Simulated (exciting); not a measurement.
Write the native input for exciting sodium that does the following.

```
Task                                     : single point
Functional                               : PBEsol
Potentials or basis                      : all-electron LAPW+lo, shipped species files, valence relativity iora*
rgkmax                                   : 9
k mesh                                   : 10 × 10 × 6
Occupations                              : fermi-dirac, width 0.05 eV
Spin                                     : no spin polarisation
gmaxvr (cutoff of density and potential) : 14 1/bohr
lmaxapw (and lmaxmat)                    : 10
lmaxvr                                   : 8
nempty                                   : 18
Valence relativity                       : iora*
epsengy                                  : 1e-05 Ha
epspot                                   : 1e-05 Ha
maxscl                                   : 60
Muffin-tin radii                         : Ta 2.3, Ti 2.0 bohr
```

Crystal: TaTi.

```
Ta Ti
1.0
     1.63288   -2.29749    0.00000
     1.63288    2.29749    0.00000
     0.00000    0.00000    4.68413
Ta Ti
1 1
Direct
  0.00000 0.00000 0.00000
  0.50000 0.50000 0.50000
```

The cell comes from a database or a generator and needn't be the stable form of this composition.

The input as run:

input.xml

```xml
<input>
  <title>TaTi</title>
  <structure speciespath="./" tshift="false">
    <crystal scale="1">
      <basevect>3.085687821313 -4.341631881841 0.000000000000</basevect>
      <basevect>3.085687821313 4.341631881841 0.000000000000</basevect>
      <basevect>0.000000000000 0.000000000000 8.851720356602</basevect>
    </crystal>
    <species speciesfile="Ta.xml" rmt="2.3">
      <atom coord="0.000000000000 0.000000000000 0.000000000000"/>
    </species>
    <species speciesfile="Ti.xml" rmt="2">
      <atom coord="0.500000000000 0.500000000000 0.500000000000"/>
    </species>
  </structure>
  <groundstate do="fromscratch" ngridk="10 10 6" rgkmax="9" gmaxvr="14" lmaxapw="10" lmaxmat="10" lmaxvr="8" xctype="GGA_PBE_SOL" stype="Fermi Dirac" swidth="0.00183747" nempty="18" ValenceRelativity="iora*" epsengy="1e-05" epspot="1e-05" maxscl="60" tforce="true" outputlevel="normal"/>
  <properties>
    <chargedensityplot>
      <plot3d>
        <box grid="15 15 24">
          <origin coord="0 0 0"/>
          <point coord="1 0 0"/>
          <point coord="0 1 0"/>
          <point coord="0 0 1"/>
        </box>
      </plot3d>
    </chargedensityplot>
    <elfplot>
      <plot3d>
        <box grid="15 15 24">
          <origin coord="0 0 0"/>
          <point coord="1 0 0"/>
          <point coord="0 1 0"/>
          <point coord="0 0 1"/>
        </box>
      </plot3d>
    </elfplot>
    <exccplot>
      <plot3d>
        <box grid="15 15 24">
          <origin coord="0 0 0"/>
          <point coord="1 0 0"/>
          <point coord="0 1 0"/>
          <point coord="0 0 1"/>
        </box>
      </plot3d>
    </exccplot>
  </properties>
</input>
```

Potentials or basis: all-electron LAPW+lo, shipped species files, valence relativity iora*.

Command:

```sh
$ OMP_NUM_THREADS=1 exciting_smp
```

It gave:

```yaml
Band_gap_on_the_k_mesh: none (metal or under the smearing width)
All_electrons_inside_the_program's_atomic_spheres: Ta 70.23; Ti 19.52 (radii Ta 2.3, Ti 2.0 bohr)
```

Caveat: the log's total energy holds no entropy term; the free energy is that total less TS from the occupations.

Run time: 4 min on 1 thread of Intel(R) Xeon(R) 6975P-C (Granite Rapids) (shared host), peak memory 0.14 GiB.
